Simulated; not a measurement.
**Property card for TaS$_{2}$**

Computed with DFT PBE+D3(BJ), scalar-relativistic, plane waves, PAW.

Settings: cutoff 420 eV, Γ-centred mesh 12×12×12 on the computed 6-atom cell, Gaussian smearing of 0.10 eV; no spin polarisation.

The structure is relaxed at this level of theory with its symmetry kept. This form isn't the usual stable structure of the compound.

It takes space group R-3m (No. 166, trigonal). The conventional cell has a = 3.329 Å, b = 3.329 Å, c = 35.226 Å, α = 90.00°, β = 90.00°, γ = 120.00°. Around Ta (site symmetry 3m) lie 6 S at 2.47 Å. S (site symmetry 3m) is surrounded by 3 Ta at 2.47 Å. S (site symmetry 3m) has 3 Ta at 2.47 Å as nearest neighbours.

```json
{
  "Volume per atom": "18.79 Å³",
  "Kohn–Sham band gap": "none (metal)",
  "Density of states at the Fermi level": "3.26 states/eV per cell",
  "Löwdin character within 0.5 eV of the Fermi level": "Ta 5d 68 %, S 3p 28 %",
  "Bader charges (e)": "Ta (2 in the cell) 1.83, S (2 in the cell) -0.92, S (2 in the cell) -0.91"
}
```

Spin-orbit coupling is left out, which matters for the bands of heavy elements.

Time and hardware: 9 of the runs behind this (inputs of 6 atoms) took 82 s to 2.1 min of wall time each (median 98 s), on one thread of AMD EPYC 7R43 (Zen 3) or Intel Xeon 6975P-C (Granite Rapids). The hosts were shared with other jobs. The program was a development build.
